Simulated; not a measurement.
Input of a run:

Contents of input.yaml:

```yaml
crystal:
  lattice:
    - [3.4333277683, 0.0, 0.0]
    - [-1.7166638842, 2.9733490669, 0.0]
    - [0.0, 0.0, 6.39995]
  atoms:
    - { symbol: Ta, position: [0.0, 0.0, 0.010597] }
    - { symbol: Se, position: [0.6666666667, 0.3333333333, 0.743908] }
    - { symbol: S, position: [0.3333333333, 0.6666666667, 0.245495] }
hamiltonian:
  xc: pbe
  pseudopotentials: { kind: paw }
kpoints:
  mp_grid: { grid: [9, 9, 4] }
scf:
  occupations: { method: fermi_dirac, width: 0.05 }
output:
  forces: true
  stress: true
  eigenvalues: true
```

Potentials or basis: built-in PAW.

The run is started by

```console
$ dft run input.yaml --threads 2 --pin off --max-ram 5120MiB --backend cpu --events-out ev --progress --plain --runs-dir out
```

Q: Estimate the largest force.

A: 0.167 eV/Å.

Q: What does it give for the band gap on the k mesh?

A: None (metal or under the smearing width).

Stress tensor (GPa, compression positive):
```
-0.28  0.00  0.00
 0.00 -0.28  0.00
 0.00  0.00 -0.51
```

Caveat: this functional lacks dispersion, which binds the layers, so the pressure and a relaxed spacing across them are unreliable. The run has no spin-orbit coupling, so splittings on Ta are missing.

Run time: the PBE single point behind this (3 atoms in its input) took 3.6 s of wall time on 2 threads of Intel Xeon at 2.7 GHz, with a peak memory of 0.42 GiB. The host was shared, and the program was a development build.
